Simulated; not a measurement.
Crystal: BiBrO.

```xyz
6
Lattice="3.9160 0.0000 0.0000 0.0000 3.9160 0.0000 0.0000 0.0000 8.0770" Properties=species:S:1:pos:R:3 pbc="T T T"
Bi    1.9580    0.0000    6.8331
Bi    0.0000    1.9580    1.2439
Br    1.9580    0.0000    2.8027
Br    0.0000    1.9580    5.2743
O     1.9580    1.9580    0.0000
O     0.0000    0.0000    0.0000
```

Base run:

* Program: an electronic-structure code
* Functional: RPBE
* Potentials or basis: built-in PAW
* Cutoff: 420 eV (not typed: the program's choice for these potentials)
* k mesh: 7 × 7 × 4
* Occupations: fermi-dirac, width 0.05 eV
* Spin: no spin polarisation

Its results: band gap on the k mesh 2.26 eV, indirect (least direct gap 2.47 eV); pressure 6.5 GPa; largest force 0.533 eV/Å.

Problem. The run is repeated on the same cell with these changes: functional from RPBE to revPBE. What comes out?

Solution. Band gap on the k mesh 2.24 eV, indirect (least direct gap 2.44 eV); pressure 5.8 GPa; largest force 0.498 eV/Å.

Caveats: spin-orbit coupling is left out, which as a rule narrows the gap of such compounds by several tenths of an eV; the PAW data sets come from PBE, with cores solved anew for the run's functional, which leaves a small shift of forces and pressure.

Wall time of the runs with 6 atoms in the input: RPBE band structure, 8 s; revPBE band structure, 8.7 s. They ran on 2 threads of Intel Xeon 6975P-C (Granite Rapids). Each time covers all that its run computed. The hosts were shared with other jobs. The program was a development build.
